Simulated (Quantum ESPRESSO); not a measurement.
# Ca (Fm-3m) in Quantum ESPRESSO: equation of state, part 2 of 2

Quantum ESPRESSO 7.5.

### 3 Single point, PBEsol, 41.89 Å³/atom

File pw.in:

```
&CONTROL
  calculation = 'scf'
  prefix = 'pwscf'
  outdir = './tmp'
  pseudo_dir = './pseudo'
  tprnfor = .true.
  tstress = .true.
  disk_io = 'nowf'
/
&SYSTEM
  ibrav = 0
  nat = 1
  ntyp = 1
  ecutwfc = 45
  ecutrho = 360
  nbnd = 10
  occupations = 'smearing'
  smearing = 'fd'
  degauss = 0.00367493
/
&ELECTRONS
  conv_thr = 2d-10
  electron_maxstep = 120
  mixing_beta = 0.5
/
ATOMIC_SPECIES
Ca    40.0780 ca_pbesol_v1.uspp.F.UPF
CELL_PARAMETERS angstrom
   0.0000000000    2.7564359112    2.7564359112
   2.7564359112    0.0000000000    2.7564359112
   2.7564359112    2.7564359112    0.0000000000
ATOMIC_POSITIONS crystal
Ca     0.0000000000    0.0000000000    0.0000000000
K_POINTS automatic
8 8 8 0 0 0
```

Potentials or basis: GBRV 1.5 PBEsol.

Launch:

```sh
$ OMP_NUM_THREADS=1 mpirun -n 2 pw.x -nk 2 -in pw.in > pw.out
```

Run time: 4.2 s. Hardware: 2 MPI ranks of Arm Neoverse V1, shared host; peak memory 0.2 GiB.

It converged, with:

| Item | Value |
| --- | --- |
| Free energy | -1018.3105 eV |
| Pressure | -0.6 GPa |
| Band gap on the k mesh | none (metal or under the smearing width) |

### 4 Single point, PBEsol, 42.76 Å³/atom

pw.in: that of step 3 with these lines changed.

```diff
@@ -28,5 +28,5 @@
 CELL_PARAMETERS angstrom
-   0.0000000000    2.7564359112    2.7564359112
-   2.7564359112    0.0000000000    2.7564359112
-   2.7564359112    2.7564359112    0.0000000000
+   0.0000000000    2.7754464148    2.7754464148
+   2.7754464148    0.0000000000    2.7754464148
+   2.7754464148    2.7754464148    0.0000000000
 ATOMIC_POSITIONS crystal
```

Potentials or basis: GBRV 1.5 PBEsol.

Launch:

```sh
$ OMP_NUM_THREADS=1 mpirun -n 2 pw.x -nk 2 -in pw.in > pw.out
```

pw.out:

```text
This program is part of the open-source Quantum ESPRESSO suite
     for quantum simulation of materials; please cite
[... 6 lines left out ...]
     using ibrav=0 with symmetry is DISCOURAGED, use correct ibrav instead

     K-points division:     npool     =       2
     Subspace diagonalization in iterative solution of the eigenvalue problem:
     a serial algorithm will be used

     G-vector sticks info
     --------------------
     sticks:   dense  smooth     PW     G-vecs:    dense   smooth      PW
     Sum        1369     673    211                33319    11791    2085

     Using Slab Decomposition

     bravais-lattice index     =            0
     lattice parameter (alat)  =       7.4173  a.u.
     unit-cell volume          =     288.5527 (a.u.)^3
     number of atoms/cell      =            1
     number of atomic types    =            1
     number of electrons       =        10.00
     number of Kohn-Sham states=           10
     kinetic-energy cutoff     =      45.0000  Ry
     charge density cutoff     =     360.0000  Ry
     scf convergence threshold =      2.0E-10
     mixing beta               =       0.5000
     number of iterations used =            8  plain     mixing
     Exchange-correlation= SLA  PW   PSX  PSC
                           (   1   4  10   8   0   0   0)

     celldm(1)=   7.417315  celldm(2)=   0.000000  celldm(3)=   0.000000
     celldm(4)=   0.000000  celldm(5)=   0.000000  celldm(6)=   0.000000

     crystal axes: (cart. coord. in units of alat)
               a(1) = (   0.000000   0.707107   0.707107 )
               a(2) = (   0.707107   0.000000   0.707107 )
               a(3) = (   0.707107   0.707107   0.000000 )

     reciprocal axes: (cart. coord. in units 2 pi/alat)
               b(1) = ( -0.707107  0.707107  0.707107 )
               b(2) = (  0.707107 -0.707107  0.707107 )
               b(3) = (  0.707107  0.707107 -0.707107 )

     PseudoPot. # 1 for Ca read from file:
     ca_pbesol_v1.uspp.F.UPF
     Pseudo is Ultrasoft + core correction, Zval = 10.0
     Generated by new atomic code, or converted to UPF format
     Using radial grid of  845 points,  6 beta functions with:
                l(1) =   0
                l(2) =   0
                l(3) =   1
                l(4) =   1
                l(5) =   2
                l(6) =   2
     Q(r) pseudized with  8 coefficients,  rinner =    1.500   1.500   1.500
                                                       1.500   1.500

     atomic species   valence    mass     pseudopotential
     Ca               10.00    40.07800     Ca( 1.00)

     48 Sym. Ops., with inversion, found

   Cartesian axes

     site n.     atom                  positions (alat units)
         1        Ca     tau(   1) = (   0.0000000   0.0000000   0.0000000  )

     number of k points=    29  Fermi-Dirac smearing, width (Ry)=  0.0037
                       cart. coord. in units 2pi/alat
        k(    1) = (   0.0000000   0.0000000   0.0000000), wk =   0.0039062
        k(    2) = (   0.0883883   0.0883883  -0.0883883), wk =   0.0312500
        k(    3) = (   0.1767767   0.1767767  -0.1767767), wk =   0.0312500
        k(    4) = (   0.2651650   0.2651650  -0.2651650), wk =   0.0312500
        k(    5) = (  -0.3535534  -0.3535534   0.3535534), wk =   0.0156250
        k(    6) = (   0.1767767   0.0000000   0.0000000), wk =   0.0234375
[... 21 lines left out ...]
        k(   28) = (  -0.7071068   0.1767767  -0.0000000), wk =   0.0468750
        k(   29) = (  -0.7071068   0.3535534   0.0000000), wk =   0.0234375

     Dense  grid:    33319 G-vectors     FFT dimensions: (  45,  45,  45)

     Smooth grid:    11791 G-vectors     FFT dimensions: (  32,  32,  32)

     Initial potential from superposition of free atoms

     starting charge       9.9948, renormalised to      10.0000
     Starting wfcs are   10 randomized atomic wfcs

     Self-consistent Calculation

     iteration #  1     ecut=    45.00 Ry     beta= 0.50
     Davidson diagonalization with overlap
     ethr =  1.00E-02,  avg # of iterations =  2.4

     Threshold (ethr) on eigenvalues was too large:
     Diagonalizing with lowered threshold

     Davidson diagonalization with overlap
     ethr =  1.77E-05,  avg # of iterations =  5.5

     total energy              =     -74.84397451 Ry
     estimated scf accuracy    <       0.00131814 Ry
[... 29 lines left out ...]
     iteration #  6     ecut=    45.00 Ry     beta= 0.50
     Davidson diagonalization with overlap
     ethr =  1.21E-10,  avg # of iterations =  2.2

     End of self-consistent calculation

          k = 0.0000 0.0000 0.0000 (  1459 PWs)   bands (ev):

   -37.0387 -18.0308 -18.0308 -18.0308   0.8377   7.1583   7.1583   7.1583
     8.2193   8.2193
[... 93 lines left out ...]
   -37.0217 -18.1349 -18.1082 -18.0698   4.8823   5.2479   5.6527   8.0739
     8.8068   9.0917

          k =-0.7071 0.0000 0.0000 (  1476 PWs)   bands (ev):

   -37.0214 -18.1567 -18.0799 -18.0799   4.4028   5.4231   5.7808   8.8929
     9.0780   9.0780

          k = 0.3536 0.1768 0.0000 (  1470 PWs)   bands (ev):
[... 26 lines left out ...]
   -37.0226 -18.1266 -18.1092 -18.0661   4.4571   5.6051   5.6550   7.6437
     8.6142   9.2201

          k =-0.7071 0.1768-0.0000 (  1476 PWs)   bands (ev):

   -37.0214 -18.1455 -18.0912 -18.0804   4.6734   5.4417   5.6865   8.1618
     9.0790   9.3614

          k =-0.7071 0.3536 0.0000 (  1480 PWs)   bands (ev):

   -37.0214 -18.1184 -18.1184 -18.0810   5.0553   5.5283   5.5283   7.3642
     9.0801  10.0107

     the Fermi energy is     4.8037 ev

!    total energy              =     -74.84415440 Ry
     estimated scf accuracy    <          9.3E-11 Ry
     smearing contrib. (-TS)   =      -0.00086809 Ry
     internal energy E=F+TS    =     -74.84328631 Ry

     The total energy is F=E-TS. E is the sum of the following terms:
     one-electron contribution =     -39.51076272 Ry
     hartree contribution      =      20.00907471 Ry
     xc contribution           =     -11.63323282 Ry
     ewald contribution        =     -43.70836547 Ry

     convergence has been achieved in   6 iterations

     Forces acting on atoms (cartesian axes, Ry/au):

     atom    1 type  1   force =     0.00000000    0.00000000    0.00000000

     Total force =     0.000000     Total SCF correction =     0.000000

     Computing stress (Cartesian axis) and pressure

          total   stress  (Ry/bohr**3)                   (kbar)     P=       -8.93
  -0.00006072  -0.00000000  -0.00000000           -8.93       -0.00       -0.00
  -0.00000000  -0.00006072  -0.00000000           -0.00       -8.93       -0.00
  -0.00000000  -0.00000000  -0.00006072           -0.00       -0.00       -8.93

=------------------------------------------------------------------------------=
   JOB DONE.
=------------------------------------------------------------------------------=
```

Run time: 4.3 s. Hardware: 2 MPI ranks of Arm Neoverse V1, shared host; peak memory 0.22 GiB.

Results:

| Property | Result |
| --- | --- |
| Free energy | -1018.3066 eV |
| Pressure | -0.9 GPa |
| Band gap on the k mesh | none (metal or under the smearing width) |

### 5 Single point, PBEsol, 43.63 Å³/atom

pw.in: that of step 4 with these lines changed.

```diff
@@ -28,5 +28,5 @@
 CELL_PARAMETERS angstrom
-   0.0000000000    2.7754464148    2.7754464148
-   2.7754464148    0.0000000000    2.7754464148
-   2.7754464148    2.7754464148    0.0000000000
+   0.0000000000    2.7942000000    2.7942000000
+   2.7942000000    0.0000000000    2.7942000000
+   2.7942000000    2.7942000000    0.0000000000
 ATOMIC_POSITIONS crystal
```

Launch:

```sh
$ OMP_NUM_THREADS=1 mpirun -n 2 pw.x -nk 2 -in pw.in > pw.out
```

Run time: 4.3 s. Hardware: 2 MPI ranks of Arm Neoverse V1, shared host; peak memory 0.22 GiB.

It converged, with:

```
Free energy            : -1018.3010 eV
Pressure               : -1.2 GPa
Band gap on the k mesh : none (metal or under the smearing width)
```

### 6 Single point, PBEsol, 44.50 Å³/atom

pw.in: that of step 5 with these lines changed.

```diff
@@ -28,5 +28,5 @@
 CELL_PARAMETERS angstrom
-   0.0000000000    2.7942000000    2.7942000000
-   2.7942000000    0.0000000000    2.7942000000
-   2.7942000000    2.7942000000    0.0000000000
+   0.0000000000    2.8127051751    2.8127051751
+   2.8127051751    0.0000000000    2.8127051751
+   2.8127051751    2.8127051751    0.0000000000
 ATOMIC_POSITIONS crystal
```

Potentials or basis: GBRV 1.5 PBEsol.

Launch:

```sh
$ OMP_NUM_THREADS=1 mpirun -n 2 pw.x -nk 2 -in pw.in > pw.out
```

Wall time 5.8 s (2 MPI ranks of Arm Neoverse V1, shared host); peak memory 0.22 GiB.

It converged, with:

```yaml
Free_energy: -1018.2939 eV
Pressure: -1.5 GPa
Band_gap_on_the_k_mesh: none (metal or under the smearing width)
```

### 7 Single point, PBEsol, 45.38 Å³/atom

pw.in: that of step 6 with these lines changed.

```diff
@@ -28,5 +28,5 @@
 CELL_PARAMETERS angstrom
-   0.0000000000    2.8127051751    2.8127051751
-   2.8127051751    0.0000000000    2.8127051751
-   2.8127051751    2.8127051751    0.0000000000
+   0.0000000000    2.8309700062    2.8309700062
+   2.8309700062    0.0000000000    2.8309700062
+   2.8309700062    2.8309700062    0.0000000000
 ATOMIC_POSITIONS crystal
```

Launch:

```sh
$ OMP_NUM_THREADS=1 mpirun -n 2 pw.x -nk 2 -in pw.in > pw.out
```

Wall time 7 s (2 MPI ranks of Arm Neoverse V1, shared host); peak memory 0.22 GiB.

The run converged. Its results:

```
Free energy            : -1018.2854 eV
Pressure               : -1.7 GPa
Band gap on the k mesh : none (metal or under the smearing width)
```

### 8 Single point, PBEsol, 46.25 Å³/atom

pw.in: that of step 7 with these lines changed.

```diff
@@ -28,5 +28,5 @@
 CELL_PARAMETERS angstrom
-   0.0000000000    2.8309700062    2.8309700062
-   2.8309700062    0.0000000000    2.8309700062
-   2.8309700062    2.8309700062    0.0000000000
+   0.0000000000    2.8490021484    2.8490021484
+   2.8490021484    0.0000000000    2.8490021484
+   2.8490021484    2.8490021484    0.0000000000
 ATOMIC_POSITIONS crystal
```

Launch:

```sh
$ OMP_NUM_THREADS=1 mpirun -n 2 pw.x -nk 2 -in pw.in > pw.out
```

Run time: 6.6 s. Hardware: 2 MPI ranks of Arm Neoverse V1, shared host; peak memory 0.22 GiB.

It converged, with:

```yaml
Free_energy: -1018.2757 eV
Pressure: -1.9 GPa
Band_gap_on_the_k_mesh: none (metal or under the smearing width)
```

### 9 Equation of state, PBEsol

Potentials or basis: GBRV 1.5 PBEsol.

This step only gathers the single runs of the series.

Results:

- Equilibrium volume: 40.55 Å³/atom (rough: see the caveat)
- Bulk modulus: 18.0 GPa (rough)

Energy against volume, from the lowest point:
| volume (Å³/atom) | energy (meV/atom) |
| --- | --- |
| 41.014 | 0.00 |
| 41.886 | 2.08 |
| 42.759 | 5.98 |
| 43.632 | 11.56 |
| 44.504 | 18.65 |
| 45.377 | 27.15 |
| 46.250 | 36.90 |

Caveat: the minimum lies near or beyond the end of the volumes run.
